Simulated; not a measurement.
## CaF2: the effect of functional

CaF2:

```
Ca F
1.0
     3.72441    0.00000    0.00000
     0.00000    3.72441    0.00000
     0.00000    0.00000    3.00261
Ca F
1 2
Direct
  0.00000 0.00000 0.50000
  0.50000 0.00000 0.00000
  0.00000 0.50000 0.00000
```

The cell comes from a database or a generator and needn't be the stable form of this composition.

The cell isn't the ideal one: volume scaled by 0.98.

Alike in all runs:

| Property | Result |
| --- | --- |
| Program | unnamed code |
| Task | single point |
| Potentials or basis | built-in PAW |
| k mesh | 7 × 7 × 9 |
| Occupations | fermi-dirac, width 0.05 eV |
| Spin | no spin polarisation |

Task: One run gave: gap on the mesh 5.10 eV; pressure -2.5 GPa. Which functional did it use?
A. LDA
B. r2SCAN
C. PBEsol

Result: C.

```csv
functional,cutoff,gap on the mesh (eV),pressure (GPa)
r2SCAN,500 eV (not typed: the program's choice for these potentials),5.87,-1.8
LDA,420 eV (not typed: the program's choice for these potentials),4.96,-6.9
PBEsol,420 eV (not typed: the program's choice for these potentials),5.10,-2.5
```

Caveats: odd divisions of the mesh miss points on the zone boundary, where band edges often lie, so the gap on the mesh can be too wide; the PAW data sets come from PBE, with cores solved anew for the run's functional, which leaves a small shift of forces and pressure.

A k mesh can miss the band edges.

Runs at the PBE level aren't shown here.

Wall-clock times with 3 atoms in the input: LDA single point, 1.6 s; PBEsol single point, 1.9 s; r2SCAN single point, 4.2 s. They ran on one thread of Intel Xeon at 2.3 GHz. Launch command: `dft run input.yaml --threads 1 --pin off --max-ram 3584MiB --backend cpu --events-out ev --progress --plain --runs-dir out`. This isn't a like-for-like benchmark. The hosts were shared, and the program was a development build.
